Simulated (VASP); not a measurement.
# What a wider vacuum (Å) costs: vacuum levels of a slab or layer

VASP 6.6.1. In each row only this setting changes. Both runs of a row used the same kind of processor and as many cores (4) on a shared host; rows can differ in both.

| Material | Functional | Atoms | Vacuum (Å), loosest | Time (s) | Vacuum (Å), tightest | Time (s) | Ratio |
|---|---|---|---|---|---|---|---|
| MgSe (slab) | RPBE | 4 | 12 | 15 | 25 | 28 | 1.9 |
| Bi₂Te₃ (sheet) | RPBE | 5 | 9 | 19 | 25 | ? | ? |
| P (sheet) | PBEsol | 4 | 9 | 15 | 25 | 49 | 3.3 |
| InP (slab) | PBE | 4 | 6 | 8.5 | 25 | 58 | 6.8 |
| GaN (slab) | LDA | 8 | 6 | 30 | 25 | 59 | 2.0 |
| AlN (slab) | LDA | 6 | 6 | 16 | 25 | 60 | 3.7 |
| PbS (slab) | PBE | 8 | 6 | 70 | 25 | 350 | 5.0 |
| CdTe (slab) | SCAN | 4 | 10 | 86 | 15 | 396 | 4.6 |
| NbP (slab) | r2SCAN | 8 | 6 | 258 | 12 | 1128 | 4.4 |

About how long would the open run take?

It took 38 s, 2.0 times the time of the loosest run.

The tightest run takes 1.9 to 6.8 times as long as the loosest, 3.7 times in the median. These times include fixed costs, such as the start and steps that the setting doesn't touch.
